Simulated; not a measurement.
# Two states of CrF$_{3}$

```yaml
crystal:
  lattice:
    - [2.32375, 4.02485, 0.00000]
    - [-2.32375, 4.02485, 0.00000]
    - [0.00000, -2.68323, 4.38186]
  atoms:
    - { symbol: Cr, position: [0.00000, 0.00000, 0.00000] }
    - { symbol: Cr, position: [0.50000, 0.50000, 0.50000] }
    - { symbol: F, position: [0.90800, 0.59200, 0.75000] }
    - { symbol: F, position: [0.25000, 0.90800, 0.75000] }
    - { symbol: F, position: [0.59200, 0.25000, 0.75000] }
    - { symbol: F, position: [0.09200, 0.40800, 0.25000] }
    - { symbol: F, position: [0.75000, 0.09200, 0.25000] }
    - { symbol: F, position: [0.40800, 0.75000, 0.25000] }
```

Method: PBE; PAW, plane waves to 420 eV, 5×5×5 Γ-centred mesh, gaussian occupations (width 0.0224 eV), atoms fixed.

State A: Cr1 up, Cr2 down (collinear spin). State B: Cr1 up, Cr2 up (collinear spin).

Question: Which state is lower, and how do they differ?

Answer: State A is lower by 1.6 meV an atom at zero smearing.

```csv
state,free energy (meV/atom),largest moment in a small sphere (μB),net moment (μB/cell),gap on mesh (eV),pressure (GPa),largest force (eV/Å)
A,0.0,2.26,0.00,1.95,14.8,0.21
B,1.6,2.34,6.00,1.50,15.7,0.29
```

Origin: a database entry at a rescaled volume. Caveats: atoms or cell far from equilibrium; an odd or shifted mesh can miss the band edges, so this level's true gap may be smaller.

Of two timed runs behind this (inputs of 8 atoms), the shorter took 78 s of wall time and the longer 81 s, on one thread (processor not recorded). The program was a development build.
